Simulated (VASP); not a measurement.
Crystal: TiH.

```
CELL_PARAMETERS angstrom
2.87758 0.00000 0.00000
-1.43879 2.49206 0.00000
0.00000 0.00000 5.26329
ATOMIC_POSITIONS crystal
Ti 0.00000 0.00000 0.50000
Ti 0.00000 0.00000 0.00000
H 0.33333 0.66667 0.25000
H 0.66667 0.33333 0.75000
```

The cell comes from a database or a generator and needn't be the stable form of this composition.

| Quantity | Value |
| --- | --- |
| Program | VASP 6.6.1 |
| Task | single point |
| Functional | PBE |
| Potentials or basis | VASP PAW PBE potentials, release 64 (Ti_sv, H) |
| Cutoff | 520 eV |
| k mesh | 11 × 11 × 5 |
| Occupations | fermi-dirac, width 0.05 eV |
| Spin | no spin polarisation |

On this cell: pressure -0.4 GPa; largest force under 0.003 eV/Å; band gap on the k mesh none (metal or under the smearing width).

The same run follows on a disturbed copy (atoms moved at random, drawn with an rms of 0.05 Å):

```xyz
4
Lattice="2.8776 0.0000 0.0000 -1.4388 2.4921 0.0000 0.0000 0.0000 5.2633" Properties=species:S:1:pos:R:3 pbc="T T T"
Ti   -0.0226    0.0049    2.6637
Ti    0.0081   -0.0096   -0.0120
H    -0.0078    1.6283    1.3259
H     1.3732    0.8638    3.9920
```

**Question.** What does the disturbed cell give?

**Answer.** The energy (extrapolated to zero smearing) moves by +4.9 meV/atom; pressure -0.2 GPa; largest force 0.529 eV/Å; band gap on the k mesh none (metal or under the smearing width).

Forces on the atoms (eV/Å):
```
Ti  -0.097  0.012 -0.420
Ti  -0.065  0.003  0.525
H   -0.006  0.092 -0.009
H    0.168 -0.108 -0.095
```

Stress tensor (GPa, compression positive):
```
-1.17  0.13 -0.01
 0.13 -0.91  0.00
-0.01  0.00  1.61
```

Cost: of two timed runs behind this (PBE single point; inputs of 4 atoms), the shorter took 34 s of wall time and the longer 3.7 min, on one MPI rank of Intel Xeon Platinum 8259CL (Skylake/Cascade Lake). Launch command: `mpirun -np 1 vasp_std > vasp.out`. The hosts were shared with other jobs, which can slow a run.
